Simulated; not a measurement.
**VO: input and output of an SCF run**

System: VO, the coordinates of a database entry, unrelaxed (space group Fm-3m); the cell holds 2 atoms. Forces or pressure are large there, so the entry is far from the computed equilibrium and may be faulty or of a sample under other conditions, or the chosen U doesn't suit it. Source: COD entry 1537725, which need not be the ambient phase.

All numbers below come from DFT, PBE+U, PAW, plane waves, scalar-relativistic.

The input:

```yaml
crystal:
  lattice:
    - [0.0, 2.0355, 2.0355]
    - [2.0355, 0.0, 2.0355]
    - [2.0355, 2.0355, 0.0]
  atoms:
    - { symbol: O, position: [0.0, 0.0, 0.0] }
    - { symbol: V, position: [0.5, 0.5, 0.5], spin: 2.0 }
magnetization:
  spin_polarized: true
hamiltonian:
  xc: pbe
  pseudopotentials: { kind: paw }
  hubbard: { sites: [{ species: V, l: d, u_eff: 3.25 }] }
basis:
  ecutwfc: 420
kpoints:
  mp_grid: { grid: [8, 8, 8] }
scf:
  occupations: { method: fermi_dirac, width: 0.05 }
  lower_state_search: "off"
  algorithm: density_mixing
  max_iter: 100
  mixing: { algorithm: broyden, beta: 0.4, beta_mag: 0.4, spin_hold: "off" }
output:
  forces: true
  stress: true
```

The run was started with:
```sh
dft run input.yaml --threads 2 --pin off --max-ram 5120MiB --backend cpu --events-out ev --progress --plain --runs-dir out
```

Program output, abridged:

```
O: projections on atomic orbitals take those of the free atom [He] 2s2 2p4, of charge +0.00 (hamiltonian.pseudopotentials.projection_atoms); the dataset's partial waves leave at most 1.9e-8 of an orbital's norm unspanned inside its sphere
V: projections on atomic orbitals take those of the free atom [Ne] 3s2 3p6 3d3 4s2, of charge +0.00 (hamiltonian.pseudopotentials.projection_atoms); the dataset's partial waves leave at most 5.8e-7 of an orbital's norm unspanned inside its sphere
Pseudopotentials: kind: paw
Pseudopotential: O, paw, valence charge 6, recommended cutoff 420 eV (normal), O.paw
Pseudopotential: V, paw, valence charge 13, recommended cutoff 420 eV (normal), V.paw
Functional definition: PBE
Crystal: 2 atoms, lattice volume = 16.867 Å³
Basis set: ecut = 420 eV, 331 PW (Γ), exchange–correlation on 40×40×40 points (8 copies of the dense FFT grid, shifted against one another)
Bands: 15, of which v1, the nominal top of the filled ones, is band 10 counted from 1 (9 counted from 0)
Symmetry: 48 space group operations
Space group: Fm-3m (ITA 225), of the structure as read, at distance tolerance 2.6e-5 Å
Magnetic group: BNS 225.116 (UNI 1618), of the structure as read, at distance tolerance 2.6e-5 Å
k-points: 29 of 512
Non-local potential: O, projectors of the file, l = 0: 2, l = 1: 2, l = 2: 1
Non-local potential: V, projectors of the file, l = 0: 3, l = 1: 2, l = 2: 3, l = 3: 1
Initial density: superposition of atomic densities (chi_scale 0.1, normalization cell, long waves kept (reshape's long-wave potential 0.00 eV rms))
Starting moments: Σ|m| = 2 μB on 1 of 2 sites
Initial wavefunctions: pseudopotential atomic-orbital guess
Functional: x = pbe(κ = 0.804, μ = 0.2195149727645171), c = pbe(β = 0.06672455060314922)
SCF iter   1: F=—  HF=-3476.949591 eV  |F-HF|=—  |Δ(HF+E_count)|=         —  Δρ=1.04e-1 (↑1.04e-1 ↓4.83e-2)  dr2=2.75e0  dr2_m=2.49e-1  M=2.481 μB ∫|m|=2.516 μB  β_m=0.40  ethr=3.10e-3  ⟨swp⟩=4.2  Hψ=3673  notcnv=0
preconditioner: auto → none  [metal: Δε(μ)=0.036 eV  Ē_g=12.959 eV  σ=0.050 eV  W_gap=0.17  n_scr=8 (ndim 8)  ℏωp=30.0 eV  f_vac=0.000  D(μ)=3.06/eV (n_scr^D=58)  sad-step TF]
SCF iter   2: F=—  HF=-3477.069501 eV  |F-HF|=—  |Δ(HF+E_count)|=   1.20e-1  Δρ=5.71e-2 (↑5.71e-2 ↓2.04e-2)  dr2=3.38e-1  dr2_m=1.41e-1  M=2.609 μB ∫|m|=2.609 μB  β_m=0.40  ethr=3.10e-3  ⟨swp⟩=2.9  Hψ=2079  notcnv=0  defer=35  κ⁻¹=1.0e0(r=1)
SCF iter   3: F=—  HF=-3477.595783 eV  |F-HF|=—  |Δ(HF+E_count)|=   5.26e-1  Δρ=3.53e-2 (↑3.53e-2 ↓1.19e-2)  dr2=6.17e-2  dr2_m=6.20e-2  M=2.673 μB ∫|m|=2.674 μB  β_m=0.40  ethr=1.78e-3  ⟨swp⟩=2.8  Hψ=1624  notcnv=0  defer=35  κ⁻¹=8.0e-2(r=2)
SCF iter   4: F=—  HF=-3478.001203 eV  |F-HF|=—  |Δ(HF+E_count)|=   4.05e-1  Δρ=1.35e-2 (↑1.35e-2 ↓1.15e-2)  dr2=1.99e-3  dr2_m=2.32e-2  M=2.906 μB ∫|m|=2.907 μB  β_m=0.40  ethr=3.25e-4  ⟨swp⟩=2.4  Hψ=1852  notcnv=0  defer=35  κ⁻¹=2.2e-2(r=3)
SCF iter   5: F=—  HF=-3478.040957 eV  |F-HF|=—  |Δ(HF+E_count)|=   3.98e-2  Δρ=8.49e-3 (↑7.59e-3 ↓8.49e-3)  dr2=4.17e-4  dr2_m=9.84e-3  M=2.965 μB ∫|m|=2.967 μB  β_m=0.40  ethr=1.05e-5  ⟨swp⟩=2.0  Hψ=1791  notcnv=0  defer=35  κ⁻¹=1.5e-3(r=4)
SCF iter   6: F=—  HF=-3478.053656 eV  |F-HF|=—  |Δ(HF+E_count)|=   1.27e-2  Δρ=1.02e-3 (↑9.40e-4 ↓1.02e-3)  dr2=8.30e-6  dr2_m=1.41e-4  M=2.986 μB ∫|m|=2.987 μB  β_m=0.40  ethr=2.19e-6  ⟨swp⟩=2.0  Hψ=1670  notcnv=0  defer=35  κ⁻¹=3.1e-6(r=5)
SCF iter   7: F=—  HF=-3478.053849 eV  |F-HF|=—  |Δ(HF+E_count)|=   1.93e-4  Δρ=5.42e-4 (↑5.42e-4 ↓5.15e-4)  dr2=1.51e-5  dr2_m=3.97e-5  M=2.987 μB ∫|m|=2.989 μB  β_m=0.40  ethr=4.37e-8  ⟨swp⟩=2.0  Hψ=1511  notcnv=0  defer=35  κ⁻¹=2.4e-6(r=6)
SCF iter   8: F=—  HF=-3478.053866 eV  |F-HF|=—  |Δ(HF+E_count)|=   1.71e-5  Δρ=1.42e-4 (↑1.08e-4 ↓1.42e-4)  dr2=3.03e-7  dr2_m=2.36e-6  M=2.987 μB ∫|m|=2.989 μB  β_m=0.40  ethr=4.37e-8  ⟨swp⟩=2.0  Hψ=1118  notcnv=0  defer=35  κ⁻¹=2.0e-7(r=7)
SCF iter   9: F=—  HF=-3478.053867 eV  |F-HF|=—  |Δ(HF+E_count)|=   1.55e-6  Δρ=7.47e-5 (↑7.47e-5 ↓4.20e-5)  dr2=3.17e-7  dr2_m=3.16e-7  M=2.987 μB ∫|m|=2.989 μB  β_m=0.40  ethr=5.26e-10  ⟨swp⟩=4.0  Hψ=2490  notcnv=0  κ⁻¹=5.3e-8(r=8)
SCF iter  10: F=—  HF=-3478.053869 eV  |F-HF|=—  |Δ(HF+E_count)|=   1.83e-6  Δρ=6.04e-5 (↑6.04e-5 ↓2.07e-5)  dr2=4.19e-7  dr2_m=2.14e-7  M=2.987 μB ∫|m|=2.989 μB  β_m=0.40  ethr=1.60e-9  ⟨swp⟩=2.0  Hψ=1389  notcnv=0  defer=35  κ⁻¹=3.6e-8(r=8)
SCF iter  11: F=—  HF=-3478.053869 eV  |F-HF|=—  |Δ(HF+E_count)|=   4.49e-8  Δρ=3.48e-5 (↑3.48e-5 ↓1.89e-5)  dr2=4.49e-8  dr2_m=1.03e-7  M=2.987 μB ∫|m|=2.989 μB  β_m=0.40  ethr=5.26e-10  ⟨swp⟩=2.0  Hψ=2992  notcnv=0  κ⁻¹=7.2e-8(r=8)
iter 12 did not close the SCF: its close was put off for a magnetic moment that had not settled (scf_convergence_deferred on its scf_iter line)
SCF iter  12: F=-3478.053869 eV  HF=-3478.053869 eV  |F-HF|=1.22e-8  |Δ(HF+E_count)|=   1.22e-7  Δρ=1.34e-5 (↑1.34e-5 ↓8.85e-6)  dr2=3.89e-9  dr2_m=1.84e-8  M=2.987 μB ∫|m|=2.989 μB  β_m=0.40  ethr=2.36e-10  ⟨swp⟩=3.0  Hψ=2199  notcnv=0  κ⁻¹=6.6e-8(r=8)
SCF iter  13: F=-3478.053869 eV  HF=-3478.053869 eV  |F-HF|=2.31e-10  |Δ(HF+E_count)|=   1.64e-8  Δρ=2.65e-6 (↑2.65e-6 ↓1.34e-6)  dr2=3.76e-10  dr2_m=5.86e-10  M=2.987 μB ∫|m|=2.989 μB  ethr=2.05e-11  ⟨swp⟩=1.2  Hψ=2471  notcnv=0
the last iteration of the SCF fills more bands at one k-point than at another: 11 at every k-point of σ=↑; 8 at σ=↓ k=0 and 9 at σ=↓ k=20 (a band counts as filled where it holds over half of its capacity, the bands of one level by their mean; [...]
SCF 1 converged in 13 iterations: F = -3478.053869 eV  dr2 = 3.76e-10
  greatest PAW one-centre occupation: 1.002 electrons in one spin orbital (limit 2), on the V atom at site 1 (counted from 0), in its partial waves of l = 1
this state was not tested for a lower state beside it, because the mixer in use, unlike msr1, does not test its closes by its own steps (another_mixer; see scf.mixing.algorithm and scf.lower_state_search)
SCF converged after 13 iterations
Magnetization: 2.9867 μB (10.9934 up, 8.0066 down)
Absolute magnetization: 2.9863 μB (∫|ρ↑−ρ↓|, with the PAW one-centre terms)
Spin contamination: 0.0035 ħ² per cell (⟨S²⟩ above its minimum at these occupations)
Per-site moments (μB) at R_I (Å): [(0.1062, 0.8396), (2.1585, 0.8396)]
Free energy (F): -3478.053869 eV
Harris-Foulkes:  -3478.053869 eV  (|F-HF|=2.31e-10)
Internal energy: -3478.052023 eV  (E = F + TS)
E sigma→0 (E₀):  -3478.052946 eV
Entropy (-TS):   -0.001846 eV (-0.923 meV/atom)
Fermi energy:    19.065056 eV
--- Per-component energies (eV) ---
  E_band       = -76.096121
  E_kinetic    = 522.820755
  E_local      = -1032.603937  (includes V_loc(G=0)·N_el)
  E_nonlocal   = 12.257319
  E_hartree    = 465.338311
  E_xc         = -205.748373
  E_vxc        = -261.662804  (∫ρ·V_xc dr)
  E_hubbard    = 1.142374  (on-site DFT+U / exact-exchange correction)
  E_vhub       = -3.802279  (the Hubbard potential's part of the band-sum identity)
  E_paw        = -1278.341180  (= ΣΔE_a)
  E_vpaw       = -243.783883  (= ΣTr[D̂ρ^β])
  E_aug_tail   = 0.002791  (compensation charges beyond the density's cutoff)
  E_ewald      = -1962.920083
  E_smearing   = -0.001846  (= −TS)
  E_closure    = -0.000000  (closes the sum)
  Σ components = -3478.053869   (vs F -3478.053869, Δ=0.00e0)
--- Forces (eV/Å), atoms counted from 1 ---
  atom   1  O     -0.00000000     0.00000000    -0.00000000
  atom   2  V      0.00000000     0.00000000     0.00000000
  max |Σ_I F_I| component: 5.31e-29 eV/Å
--- Stress (GPa, compression-positive) ---
       76.333490      -0.000000      -0.000000
        0.000000      76.333490       0.000000
       -0.000000       0.000000      76.333490
  P = ⅓ Tr σ = 76.3335 GPa (763.335 kbar)
```

A static U favours moments and orbital order; the result depends on U and need not be the measured state. With one magnetic atom in the cell its copies can only be parallel; orders in a larger cell may lie lower. Only one magnetic start was run, with no search, so the state need not be the lowest.

The run took 0.84 s on 2 threads of Intel(R) Xeon(R) 6975P-C (Granite Rapids), on a shared host, peak memory 0.31 GiB.
